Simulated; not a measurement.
Density of states of NaAg2 (Fd-3m, a = 8.022 Å, b = 8.022 Å, c = 8.022 Å, α = 90.00°, β = 90.00°, γ = 90.00°), in states per eV and primitive cell, averaged over bins of 0.4 eV. The calculation used DFT PBE, scalar-relativistic, plane waves, PAW.

Cutoff 420 eV; k points 8×8×8 on the computed 6-atom cell (Γ-centred); Gaussian smearing, width 0.10 eV; no spin polarisation.

The cell is relaxed at this level. The states (both spins) are summed by tetrahedra on a 12×12×12 mesh at the self-consistent density. Energies are bin centres; the table starts no lower than −8 eV and ends at 6 eV, or lower where the solved bands end.

It is a metal at this level.

```tsv
E − E_F (eV)	total	Ag 4d	Ag 5s	Na 3s
-6.65	0.52	0.32	0.17	0.02
-6.25	1.96	1.39	0.52	0.03
-5.85	2.23	1.73	0.47	0.01
-5.45	10.58	9.95	0.54	0.07
-5.05	16.84	15.79	0.67	0.32
-4.65	17.24	15.98	0.77	0.39
-4.25	14.78	13.85	0.61	0.23
-3.85	23.44	22.15	0.99	0.21
-3.45	12.09	11.09	0.89	0.06
-3.05	4.79	4.12	0.53	0.10
-2.65	2.81	1.46	1.10	0.19
-2.25	1.02	0.20	0.68	0.10
-1.85	0.63	0.09	0.44	0.06
-1.45	1.10	0.15	0.53	0.34
-1.05	1.49	0.19	0.68	0.49
-0.65	1.45	0.16	0.66	0.45
-0.25	1.67	0.17	0.74	0.49
0.15	1.89	0.17	0.86	0.43
0.55	1.66	0.12	0.67	0.33
0.95	1.85	0.10	0.51	0.46
1.35	2.57	0.09	0.45	0.57
1.75	2.38	0.07	0.36	0.34
2.15	1.56	0.05	0.28	0.17
2.55	1.60	0.05	0.35	0.12
2.95	1.65	0.05	0.31	0.14
3.35	1.60	0.04	0.24	0.13
3.75	1.74	0.05	0.43	0.19
4.15	2.02	0.05	0.53	0.16
4.55	2.12	0.04	0.52	0.19
4.95	2.72	0.04	0.45	0.41
5.35	2.55	0.03	0.28	0.36
5.75	2.54	0.03	0.28	0.32
```

The columns after the total are the Löwdin projections on the occupied valence shells of the potentials. The rest of the total lies in shells that are empty in the free atom, which aren't projected, and between the atoms.

Run times: 3 timed runs behind this took 2.2 to 32 s of wall time each, on one thread (processor not recorded). Among them: PBE single point, 32 s. Launch command of the longest: `dft run input.yaml --threads 1 --pin off --max-ram 2560MiB --backend cpu --events-out ev --progress --plain --runs-dir out`. The program was a development build.
